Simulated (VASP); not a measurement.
Here is a VASP 6.6.1 calculation.

File INCAR:

```
PREC     = Accurate       # precision mode
ENCUT    = 520            # plane-wave cutoff, eV
EDIFF    = 1E-8           # SCF threshold, eV
ISMEAR   = -1             # smearing method
SIGMA    = 0.02           # smearing width, eV
LREAL    = Auto         
LASPH    = True           # aspherical terms in the spheres
NELM     = 60             # most SCF steps
ALGO     = Normal         # electronic algorithm
ISIF     = 2              # what is computed and relaxed
LWAVE    = False          # write WAVECAR
LCHARG   = False          # write CHGCAR
LEFG     = True         
NBANDS   = 54             # bands
```

Contents of KPOINTS:

```
Automatic mesh
0
Gamma
  5 5 5
```

POSCAR

```
KPH2O4
1.0
    0.0000000000      5.2650000000      3.4500000000
    5.2200000000      0.0000000000      3.4500000000
    5.2200000000      5.2650000000      0.0000000000
K H P O
2 4 2 8
Direct
    0.4880000000      0.4880000000      0.5120000000
    0.7380000000      0.7380000000      0.7620000000
    0.0920000000      0.6410000000      0.2840000000
    0.6410000000      0.0920000000      0.9830000000
    0.9660000000      0.2670000000      0.1580000000
    0.2670000000      0.9660000000      0.6090000000
    0.0000000000      0.0000000000      0.0000000000
    0.2500000000      0.2500000000      0.2500000000
    0.9505000000      0.7875000000      0.2815000000
    0.7875000000      0.9505000000      0.9805000000
    0.9685000000      0.2695000000      0.2995000000
    0.2695000000      0.9685000000      0.4625000000
    0.9730000000      0.2740000000      0.9580000000
    0.2740000000      0.9730000000      0.7950000000
    0.2920000000      0.4550000000      0.2770000000
    0.4550000000      0.2920000000      0.9760000000
```

Potentials or basis: VASP PAW LDA potentials, release 64 (K_sv, H, P, O).

Launch:

```sh
$ cat potpaw_LDA.64/K_sv/POTCAR potpaw_LDA.64/H/POTCAR potpaw_LDA.64/P/POTCAR potpaw_LDA.64/O/POTCAR > POTCAR
$ mpirun -np 1 vasp_std > vasp.out
```

Q: Predict the band gap on the k mesh.

A: 5.38 eV, direct.

Q: Estimate the largest force.

A: 1.271 eV/Å.

Q: Predict the pressure.

A: -2.1 GPa.

Electric field gradients, principal values (V/Å²):
```
atom      Vxx      Vyy      Vzz
 1 K    1.164    8.047   -9.211
 2 K    1.164    8.047   -9.211
 3 H   -6.532   -8.254   14.786
 4 H   -6.533   -8.253   14.786
 5 H   -6.532   -8.254   14.786
 6 H   -6.532   -8.254   14.786
 7 P    7.042   20.404  -27.445
 8 P    7.041   20.404  -27.445
 9 O  -16.763  -80.066   96.829
10 O  -16.763  -80.070   96.832
11 O  -16.764  -80.069   96.833
12 O  -16.762  -80.070   96.833
13 O  -22.105  -54.333   76.438
14 O  -22.103  -54.334   76.437
15 O  -22.106  -54.333   76.439
16 O  -22.107  -54.330   76.437
```

Caveat: an odd mesh through Γ misses points on the zone boundary, where band edges often lie; forces of over 1 eV/Å show positions far from the minimum, so gaps and moduli don't describe the material at rest.

The VASP run behind this (16 atoms in its input) needed 6.7 min of wall time on one MPI rank of AMD EPYC 9R45 (Zen 5). The host was shared, so the time is rough.
